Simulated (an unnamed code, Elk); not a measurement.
# CaIn (Pm-3m): two all-electron programs compared

```
Ca In
1.0
     3.84337    0.00000    0.00000
     0.00000    3.84337    0.00000
     0.00000    0.00000    3.84337
Ca In
1 1
Cartesian
  0.0000 0.0000 0.0000
  1.9217 1.9217 1.9217
```

Cell and positions are as listed in the database, not relaxed. Both programs use PBEsol, scalar-relativistic bands, a 8×8×8 mesh for the density and a 12×12×12 mesh for the levels. Elk 11.2.3 with local patches: APW+lo, RKmax 7.5, extra and conduction local orbitals on the fine mesh. The unnamed code: LAPW with a basis error target of 1 meV/atom.

Problem. How do the interband spectra along x compare, as means of ε₂ over windows of 3 eV (independent particles; Gaussian lines of σ = 0.15 eV in the unnamed code, Lorentzian lines of half width 0.19 eV in Elk)?

Solution. 

```
window (eV)   Elk  unnamed  unnamed/Elk
     3 to 6  4.16    4.08        0.98
     6 to 9  1.49    1.48        0.99
    9 to 12  0.31    0.26        0.83
   12 to 15  0.17    0.14        0.84
   15 to 18  0.25    0.24        0.98
   18 to 21  0.16    0.14        0.89
   21 to 24  0.50    0.47        0.94
```

Lorentzian tails move some weight between windows, most of all next to a gap or a strong peak.

Caveats: filled d bands lie too high at this level, so their transitions start too early; these sums move with the mesh, by several per cent and more for small sheets; Fermi surface not resolved by the mesh.

Wall time with 2 atoms in the input: PBEsol band structure in the unnamed code, 29 s, on one thread of Intel Xeon 6975P-C (Granite Rapids). Time covers all that its run computed. The hosts were shared, so the times are rough. The unnamed code was a development build.
